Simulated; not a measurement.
**Conduction electrons in ScAg (Pm-3m)**

```
CELL_PARAMETERS angstrom
3.38364 0.00000 0.00000
0.00000 3.38364 0.00000
0.00000 0.00000 3.38364
ATOMIC_POSITIONS crystal
Sc 0.50000 0.50000 0.50000
Ag 0.00000 0.00000 0.00000
```

Conventional cell: a = 3.384 Å, b = 3.384 Å, c = 3.384 Å, α = 90.00°, β = 90.00°, γ = 90.00°. Around Sc (atom 1) lie 8 Ag at 2.93 Å. Around Ag (atom 2) lie 8 Sc at 2.93 Å.

Level of theory, where no other is named: PBEsol, all-electron LAPW, with spin-orbit coupling. k mesh 10×10×10, fine mesh 12×12×12, Fermi-Dirac smearing of 0.100 eV, basis error target 1 meV/atom. The cell was relaxed by PAW under this functional.

Levels and slopes are solved on a 12×12×12 mesh, and each state is taken as quadratic over its cell.

(1) What is the density of states at the Fermi level, and which bare Sommerfeld coefficient follows?

(2) What Drude plasma energy and σ/τ do the band velocities give?

(3) Which bands cross the Fermi level, and what do they carry?

(4) Map the plane k₃ = 0 of the mesh: how many bands lie under the Fermi level at each point, counted from the least on the plane?

(5) What does PAW give for the same cell?

(6) And without spin-orbit coupling?

## Answers

(1) N(E_F) = 0.736 states/eV/atom (both spins), so γ = (π²/3) k_B² N(E_F) = 1.74 mJ/(mol-atom K²) without electron-phonon or spin-fluctuation enhancement.

(2) (ħω_p,α)² = (e²/ε₀VN_k) Σ_nkσ (∂E/∂k_α)² δ(E − E_F) gives ħω_p = (4.90, 4.90, 4.90) eV along x, y, z, and σ/τ = ε₀ω_p² = 4.91×10²⁰ Ω⁻¹m⁻¹s⁻¹ along x. Weighted by the density of states, the mean Fermi speed is 0.47×10⁶ m/s; the surface has an area of 14.6 Å⁻² for each spin direction.

(3) 

```json
{"band": "1", "filled part": "0.79", "N (states/eV/cell)": "0.318", "speed (10⁶ m/s)": "0.573", "5th to 95th percentile": "0.34 to 0.76", "area (Å⁻²)": "7.67", "filling": "partly filled"}
{"band": "2", "filled part": "0.79", "N (states/eV/cell)": "0.318", "speed (10⁶ m/s)": "0.573", "5th to 95th percentile": "0.34 to 0.76", "area (Å⁻²)": "7.67", "filling": "partly filled"}
{"band": "3", "filled part": "0.21", "N (states/eV/cell)": "0.418", "speed (10⁶ m/s)": "0.393", "5th to 95th percentile": "0.20 to 0.52", "area (Å⁻²)": "6.92", "filling": "partly filled"}
{"band": "4", "filled part": "0.21", "N (states/eV/cell)": "0.418", "speed (10⁶ m/s)": "0.393", "5th to 95th percentile": "0.20 to 0.52", "area (Å⁻²)": "6.92", "filling": "partly filled"}
```

(4) k₁ runs to the right and k₂ upwards, each from −½ to ½ with 0 in the middle (the axes needn't be at right angles):
```
222222222222
222222222222
222000000022
222000000022
222000000022
222000000022
222000000022
222000000022
222000000022
222222222222
222222222222
222222222222
```

(5) N(E_F) = 0.736 states/eV/atom and ħω_p,x = 4.90 eV.

(6) N(E_F) = 0.739 states/eV/atom and ħω_p,x = 5.00 eV, on a 16×16×16 mesh.

Known limits: these sums move with the mesh, by several per cent and more for small sheets; the frozen-core PAW files of the compared runs were fitted under PBE, their cores solved anew for this functional.

Wall time of the runs with 2 atoms in the input: PBEsol band structure, 61 s; PBEsol band structure with spin-orbit coupling (2 runs), 24 s to 1.8 min each. They ran on one thread of Intel Xeon Platinum 8488C (Sapphire Rapids). Launch command: `dft run input.yaml --threads 1 --pin off --max-ram 3072MiB --backend cpu --events-out ev --progress --plain --runs-dir out`. The times give a sense of scale, and aren't a controlled comparison. The hosts were shared, so the times are rough. The program was a development build.
